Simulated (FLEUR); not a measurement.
BaF2:

```
Ba F
1.0
     4.45539    0.00000    0.00000
    -2.22770    3.85848    0.00000
     0.00000    0.00000    6.21667
Ba F
2 4
Direct
  0.66667 0.33333 0.75000
  0.33333 0.66667 0.25000
  0.33333 0.66667 0.75000
  0.66667 0.33333 0.25000
  0.00000 0.00000 0.00000
  0.00000 0.00000 0.50000
```

The cell comes from a database or a generator and needn't be the stable form of this composition.

```yaml
Program: FLEUR MaX-R8.1 (later development tree)
Task: single point
Functional: PBEsol
Potentials_or_basis: all-electron
Basis: FLAPW
Kmax: 4.1 1/bohr
k_mesh: 7 × 7 × 5
Occupations: fermi-dirac, width 0.05 eV
Spin: no spin polarisation
Gmax: 12.7 1/bohr
Muffin-tin_radii: Ba 2.41, F 1.96 bohr
lmax: Ba 10, F 8
lnonsphr: Ba 10, F 8
Local_orbitals_a_species: Ba 6, F 3
Max_iterations: 60
Mixing_factor: 0.05
Mixer: Anderson
Mixer_history: 15
```

On this cell: largest force under 0.003 eV/Å; band gap on the k mesh 5.79 eV, direct.

The same run follows on a disturbed copy (atoms moved at random, drawn with an rms of 0.05 Å):

```
CELL_PARAMETERS angstrom
4.45539 0.00000 0.00000
-2.22770 3.85848 0.00000
0.00000 0.00000 6.21667
ATOMIC_POSITIONS crystal
Ba 0.66273 0.34281 0.74321
Ba 0.33519 0.67403 0.25764
F 0.33376 0.66937 0.74543
F 0.66039 0.33409 0.25115
F 0.99613 0.00199 0.99755
F 0.00623 0.99988 0.49969
```

Task: What changes?

Result: The energy moves by +2.3 meV/atom; largest force 0.268 eV/Å; band gap on the k mesh 5.79 eV, direct.

Forces on the atoms (eV/Å):
```
Ba   0.101 -0.067  0.239
Ba  -0.083 -0.055 -0.221
F   -0.098  0.073 -0.096
F    0.106  0.088  0.079
F    0.002 -0.020  0.024
F   -0.030 -0.013 -0.025
```

Caveats: spin-orbit coupling is left out, which moves the levels of the heavy elements; an odd mesh through Γ misses points on the zone boundary, where band edges often lie.

Cost: of two timed runs behind this (PBEsol single point; inputs of 6 atoms), the shorter needed 67 s of wall time and the longer 19 min, on 4 MPI ranks of Intel Xeon Platinum 8488C (Sapphire Rapids). Launch command: `inpgen -f crystal.txt -profile fastHighL; mpirun -n 4 fleur_MPI -pe_per_kpt 1`. The hosts were shared, so the times are rough.
